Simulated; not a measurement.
# Self-consistent states of KCrO2 (R-3m)

Level of theory: LDA+U, U_eff = 3.0 eV (Dudarev form) on Cr d, fully localised double counting, scalar-relativistic datasets, 420 eV, PAW set soft_2 (made for PBE), 7×7×4 mesh, Gaussian smearing of 0.05 eV; plane-wave PAW code unnamed.

```yaml
crystal:
  lattice:
    - [1.52212, 0.87880, 5.96407]
    - [-1.52212, 0.87880, 5.96407]
    - [0.00000, -3.51519, 11.92814]
  atoms:
    - { symbol: K, position: [0.00000, 0.00000, 0.00000] }
    - { symbol: Cr, position: [0.50000, 0.50000, 0.25000] }
    - { symbol: O, position: [0.22410, 0.22410, 0.11205] }
    - { symbol: O, position: [0.77590, 0.77590, 0.38795] }
    - { symbol: K, position: [0.00000, 0.00000, 0.50000] }
    - { symbol: Cr, position: [0.50000, 0.50000, 0.75000] }
    - { symbol: O, position: [0.22410, 0.22410, 0.61205] }
    - { symbol: O, position: [0.77590, 0.77590, 0.88795] }
```

The structure is that of a cell as deposited in COD, unrelaxed. The cell shown is twice the primitive one, so that more magnetic patterns fit.

Cell and atoms stay fixed, and the cell was started in 18 ways, of which 4 didn't converge and are left out, without spin–orbit coupling. The starts were built for 3 d electrons on Cr, a formal count that the converged states needn't keep. Starting moments of the plain starts: Cr2 3.00; Cr6 3.00 μB (atoms counted from 1).

Task: How many distinct unconstrained states are reached, over what range, and what is the lowest like? The starts that converged:
- total moment locked, 6.60 μB per cell (constrained)
- antiferromagnetic site moments held at Cr2 2.52; Cr6 -2.52 μB at first, then free
- no spin polarisation
- antiferromagnetic directions held (constrained)
- antiferromagnetic start, free
- site moments held at Cr2 0.75; Cr6 0.75 μB (constrained)
- site moments held at Cr2 2.39; Cr6 2.39 μB (constrained)
- ferromagnetic start, free, symmetry kept, no search
- total moment locked at zero, no site moments, 0.00 μB per cell (constrained)
- ferrimagnetic site moments held at Cr2 2.52; Cr6 -1.01 μB at first, then free
- total moment locked, 6.00 μB per cell (constrained)
- total moment locked, 4.50 μB per cell (constrained)
- ferromagnetic start, free, default search
- ferromagnetic start, free, natural orbitals of the symmetric run filled by rank

Result: 2 distinct free states (told apart by 2 meV/atom, or by moments or gap), the highest 1.8 meV/atom up. The lowest has 3 d electrons in filled orbitals, 3 of them unpaired, the high-spin filling, a gap of 2.51 eV and a whole-number cell moment of 6 μB, as a collinear insulator must have; it came from: ferromagnetic start, free, natural orbitals of the symmetric run filled by rank; ferromagnetic start, free, symmetry kept, no search; ferromagnetic start, free, default search.

Energies count from the lowest free state found; constrained states (a lock kept on the moments, or spin off) can lie above or below free ones. A natural orbital (eigenvector of a shell's occupation matrix) is counted as filled above 0.75 (0.9 in a metal) and as partly filled from 0.35 up to that; ↑ and ↓ are the spin channels.

```tsv
state	reached from	ΔE (meV/atom)	gap (eV)	P (GPa)	cell spin moment (μB)	site spin moments (μB)	shell filling	Hubbard energy (eV/cell)	flags
1	ferromagnetic start, free, natural orbitals of the symmetric run filled by rank; ferromagnetic start, free, symmetry kept, no search; ferromagnetic start, free, default search	0.0	2.51	-6.2	6.00	Cr 2.52	Cr 3↑(+2 partly) 0↓, 4.39 e	3.24	–
2	total moment locked, 6.00 μB per cell (constrained)	0.0	2.51	-6.2	6.00	Cr 2.52	Cr 3↑(+2 partly) 0↓, 4.39 e	3.24	–
3	antiferromagnetic start, free; ferrimagnetic site moments held at Cr2 2.52; Cr6 -1.01 μB at first, then free; antiferromagnetic site moments held at Cr2 2.52; Cr6 -2.52 μB at first, then free	1.8	2.75	-6.6	0.00	Cr 2.47, -2.47	Cr 3↑(+1 partly) 0↓, 4.39 e; Cr 0↑ 3↓(+1 partly), 4.39 e	3.28	–
4	antiferromagnetic directions held (constrained)	1.8	2.75	-6.6	0.00	Cr 2.47, -2.47	Cr 3↑(+1 partly) 0↓, 4.39 e; Cr 0↑ 3↓(+1 partly), 4.39 e	3.28	–
5	site moments held at Cr2 2.39; Cr6 2.39 μB (constrained)	8.1	2.03	–	6.00	Cr 2.39	Cr 3↑ 0↓, 4.41 e	3.32	–
6	total moment locked, 6.60 μB per cell (constrained)	155.2	metal	-3.0	6.60	Cr 2.60	Cr 3↑(+2 partly) 0↓, 4.43 e	3.22	–
7	total moment locked, 4.50 μB per cell (constrained)	241.5	metal	-9.5	4.50	Cr 1.97; O -0.05	Cr 2↑(+1 partly) 0↓(+1 partly), 4.49 e	4.36	–
8	site moments held at Cr2 0.75; Cr6 0.75 μB (constrained)	270.4	1.88	–	2.00	Cr 0.75	Cr 2↑ 1↓, 4.44 e	3.50	–
9	total moment locked at zero, no site moments, 0.00 μB per cell (constrained)	655.3	metal	-12.1	0.00	under 0.05	Cr 1↑(+1 partly) 1↓(+1 partly), 4.54 e	5.25	–
10	no spin polarisation	655.3	metal	-12.1	0.00	under 0.05	Cr 1 filled, 1 partly in each spin, 4.54 e	5.25	–
```

Natural occupations of the lowest free state (state 1): Cr2 spin up: 0.36 0.36 0.99 0.99 0.99; Cr2 spin down: 0.08 0.09 0.09 0.23 0.23; Cr6 spin up: 0.36 0.36 0.99 0.99 0.99; Cr6 spin down: 0.08 0.09 0.09 0.23 0.23. Since all bands are wholly filled or empty, the fractional occupations (0.08, 0.09, 0.23, 0.36) come from mixing of the shell with the neighbours' orbitals (covalency), not from partly filled bands.

State 3 lies 1.8 meV/atom higher, or 0.015 eV per cell. It has 3 d electrons in filled orbitals, 3 of them unpaired, the high-spin filling, a gap of 2.75 eV; natural occupations Cr2 spin up: 0.34 0.36 0.99 0.99 0.99; Cr2 spin down: 0.09 0.09 0.09 0.23 0.24; Cr6 spin up: 0.09 0.09 0.09 0.23 0.24; Cr6 spin down: 0.34 0.36 0.99 0.99 0.99. They differ in magnetic order (signs of the magnetic ions' moments, up to an overall flip, ++ in state 1, +− in state 3). With J = 0 the Hubbard energy is (U/2) Σ λ(1 − λ), a penalty on fractional natural occupations. The sums Σ λ(1 − λ) over the cell's shells are 2.16 for state 1 and 2.19 for state 3, which at U/2 = 1.50 eV give 3.24 and 3.28 eV per cell. Of the difference of 0.015 eV per cell, the Hubbard term gives 0.045 eV and all other terms -0.031 eV, so the Hubbard term alone decides the order: the other terms favour state 3. The other terms are taken on each state's own density, so they aren't the result of a run without U.

Opposed moments on the two ions of this cell turn 4 of the 6 nearest magnetic neighbours at 3.04 Å against each other; some of these neighbours are also nearest neighbours of each other, so no collinear order can turn them all.

In the lowest free state the fixed cell carries a pressure of -6.2 GPa and forces up to 0.36 eV/Å; relaxing would change energies and could change the order of close states.

Other starts might reach a lower state still. For metallic states the mesh is coarse, so energy differences carry some meV/atom. U is one value of a scan, not fitted to this compound, so the states needn't resemble the real material's. Stress under a held lock on site moments or directions isn't converged. Gaps are Kohn–Sham gaps over the k-mesh alone and may be smaller between its points. Site moments are integrated in small spheres and here fall short of the shell's N↑ − N↓.

Cost: 14 timed runs behind this (inputs of 8 atoms) took 12 to 60 s of wall time each (median 22 s), on 4 threads of AMD EPYC 7R13 (Zen 3). Launch command: `dft run input.yaml --threads 4 --pin off --max-ram 6144MiB --backend cpu --events-out ev --progress --plain --runs-dir out`. The hosts were shared, so the times are rough. The program was a development build.
